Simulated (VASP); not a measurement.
## TaN: single point with PBEsol+U

Crystal: TaN.

```
Ta N
1.0
     3.04800    0.00000    0.00000
    -1.52400    2.63965    0.00000
     0.00000    0.00000    4.91800
Ta N
2 2
Cartesian
  0.0000 0.0000 0.0000
  0.0000 0.0000 2.4590
  0.0000 1.7598 1.2295
  1.5240 0.8799 3.6885
```

```
Program                : VASP 6.6.1
Task                   : single point
Functional             : PBEsol
Potentials or basis    : VASP PAW PBE potentials, release 64 (Ta_pv, N)
Cutoff                 : 520 eV
k mesh                 : 7 × 7 × 4
Occupations            : gaussian, width 0.05 eV
Spin                   : collinear spin, typed start
Starting moments       : [2.0, 2.0, 0.0, 0.0] μB
Hubbard terms          : Ta d U = 4.0 eV
Dipole correction      : no
Further INCAR settings : ALGO = Normal; EDIFF = 1e-06; NBANDS = 28
```

| Item | Value |
| --- | --- |
| Pressure | 64.7 GPa |
| Band gap on the k mesh | none (metal or under the smearing width) |
| Net moment | 0.00 μB per cell |
| Valence electrons inside the program's atomic spheres | Ta 9.26; N 3.83 |

Stress tensor (GPa, compression positive):
```
 34.03   0.00   0.00
  0.00  34.03   0.00
  0.00   0.00 126.01
```

Levels at points of the mesh, in eV from the Fermi level:
Spin up:
| k point | band 12 | band 13 | band 14 | band 15 | band 16 | band 17 | band 18 | band 19 | band 20 | band 21 |
| --- | --- | --- | --- | --- | --- | --- | --- | --- | --- | --- |
| (0.00, 0.00, 0.00) | -5.53 | -3.92 | -3.92 | -3.91 | -1.75 | -1.75 | -0.42 | -0.42 | 2.39 | 3.83 |
| (0.00, 0.00, 0.50) | -6.46 | -6.46 | -6.46 | -0.28 | -0.28 | 0.11 | 0.11 | 0.11 | 0.11 | 4.71 |
Spin down:
```csv
k point,band 14,band 15,band 16,band 17,band 18,band 19
"(0.00, 0.00, 0.00)",-3.92,-3.91,-1.74,-1.74,-0.42,-0.42
"(0.00, 0.00, 0.50)",-6.46,-0.28,-0.28,0.12,0.12,0.12
```

Eigenvalues of the final occupation matrices:
```tsv
site	spin	trace	eigenvalues
site 1 d	1	1.33	0.22 0.22 0.26 0.26 0.39
site 1 d	2	1.33	0.22 0.22 0.26 0.26 0.39
site 2 d	1	1.33	0.22 0.22 0.26 0.26 0.39
site 2 d	2	1.33	0.22 0.22 0.26 0.26 0.39
```

Run time: 23 s on 1 thread of Intel(R) Xeon(R) 6975P-C (Granite Rapids), on a shared host, peak memory 0.19 GiB.

Caveat: the pressure on the cell as given is tens of GPa; the PAW data sets were made with another functional, which shifts forces and pressure a little. The state reached can hang on the start; a lower one may exist.
